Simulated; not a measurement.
CuPt: single point with r2SCAN0

The system is CuPt.

```
CELL_PARAMETERS angstrom
1.36230 0.78652 4.24445
-1.36230 0.78652 4.24445
0.00000 -1.57305 4.24445
ATOMIC_POSITIONS crystal
Pt 0.50000 0.50000 0.50000
Cu 0.00000 0.00000 0.00000
```

The cell comes from a database or a generator and needn't be the stable form of this composition.

- Program: an electronic-structure code
- Task: single point
- Functional: r2SCAN0
- Potentials or basis: built-in PAW
- Cutoff: 500 eV (not typed: the program's choice for these potentials)
- k mesh: 6 × 6 × 6
- Occupations: fermi-dirac, width 0.05 eV
- Spin: no spin polarisation

The pressure is -2.1 GPa. The band gap on the k mesh is none (metal or under the smearing width).

Stress tensor (GPa, compression positive):
```
-2.59  0.00  0.00
 0.00 -2.59  0.00
 0.00  0.00 -1.06
```

Levels at points of the mesh, in eV from the Fermi level:
```csv
k point,band 16,band 17,band 18,band 19,band 20,band 21,band 22,band 23
"(0.00, 0.00, 0.00)",-3.00,-3.00,-0.97,-0.97,0.77,7.92,17.74,20.83
"(0.00, 0.00, -0.50)",-2.81,-2.71,1.21,1.68,4.98,8.36,11.08,14.19
"(0.00, -0.50, -0.50)",-1.30,-0.76,0.04,1.25,3.11,7.18,10.84,13.75
"(-0.50, -0.50, -0.50)",-3.92,-3.28,-3.28,-1.69,-1.69,14.82,18.24,18.55
```

Wall time 39 s on 2 threads of Arm Neoverse V1, with other jobs on the host, peak memory 1.4 GiB.

Caveat: the k mesh is coarse (spacing up to 0.45 Å⁻¹), so the values aren't converged, least of all with exact exchange; the PAW data sets come from PBE, with cores solved anew for the run's functional, which leaves a small shift of forces and pressure; the thresholds are loose for stress. Spin-orbit coupling is left out, which matters for the levels of Pt.
